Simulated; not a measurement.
A run on LiInF4

```yaml
crystal:
  lattice:
    - [4.752, 0.0, 0.0]
    - [0.0, 11.721, 0.0]
    - [0.0, 0.0, 4.971]
  atoms:
    - { symbol: Li, position: [0.0, 0.0561, 0.25], spin: 2.0 }
    - { symbol: Li, position: [0.5, 0.4439, 0.75] }
    - { symbol: Li, position: [0.0, 0.9439, 0.75] }
    - { symbol: Li, position: [0.5, 0.5561, 0.25] }
    - { symbol: In, position: [0.0, 0.33113, 0.25] }
    - { symbol: In, position: [0.5, 0.16887, 0.75] }
    - { symbol: In, position: [0.0, 0.66887, 0.75] }
    - { symbol: In, position: [0.5, 0.83113, 0.25] }
    - { symbol: F, position: [0.262, 0.4423, 0.4308] }
    - { symbol: F, position: [0.238, 0.0577, 0.9308] }
    - { symbol: F, position: [0.762, 0.0577, 0.5692] }
    - { symbol: F, position: [0.738, 0.4423, 0.0692] }
    - { symbol: F, position: [0.738, 0.5577, 0.5692] }
    - { symbol: F, position: [0.762, 0.9423, 0.0692] }
    - { symbol: F, position: [0.238, 0.9423, 0.4308] }
    - { symbol: F, position: [0.262, 0.5577, 0.9308] }
    - { symbol: F, position: [0.2272, 0.1928, 0.4199] }
    - { symbol: F, position: [0.2728, 0.3072, 0.9199] }
    - { symbol: F, position: [0.7272, 0.3072, 0.5801] }
    - { symbol: F, position: [0.7728, 0.1928, 0.0801] }
    - { symbol: F, position: [0.7728, 0.8072, 0.5801] }
    - { symbol: F, position: [0.7272, 0.6928, 0.0801] }
    - { symbol: F, position: [0.2728, 0.6928, 0.4199] }
    - { symbol: F, position: [0.2272, 0.8072, 0.9199] }
kpoints:
  mp_grid: { grid: [5, 2, 4] }
scf:
  occupations: { method: fermi_dirac, width: 0.02 }
  max_iter: 80
hamiltonian:
  xc: pbe
  pseudopotentials: { kind: paw }
output:
  forces: true
  stress: true
  populations: true
  efg:
    quadrupole_moments_barn: { Li: -0.0401, In: 0.772 }
    contact_densities: true
```

```sh
dft run input.yaml --threads 1 --pin off --max-ram 3072MiB --backend cpu --events-out ev --progress --plain --runs-dir out
```

Problem. Does this calculation finish, and if not, why?

Solution. The program refused the input. The input holds a moment without spin polarisation. The program says:

```
Error: inconsistent input (magnetization.spin_polarized): false but per-atom `spin:`, `per_species`, `initial_magnetization`, `magnetic_field`, or `spin_locking` is set
```

Against a sound input the change was `crystal.atoms[0].spin`: not typed → 2.0; `scf.max_iter`: not typed → 80.

With the sound settings the run converges and gives V_zz (10²¹ V/m²) Li -0.066 (η 0.46), In 5.98 (η 0.69), F9 10.24 (η 0.21), F17 10.59 (η 0.48); a site carries the number of its first atom in the input. At this cell the PBE pressure is 6 GPa, so with PBE the cell would grow if it were relaxed. The largest force is 0.5 eV/Å, so the atoms aren't at the calculated equilibrium and relaxing them would move these values. Without spin–orbit coupling (the program notes it for In) the gradients can shift by some per cent, and by up to a factor of two, as the program warns. With these PAW files V_zz is typically within 2 to 3 % of all-electron values, but misses above 10 % occur on Li.
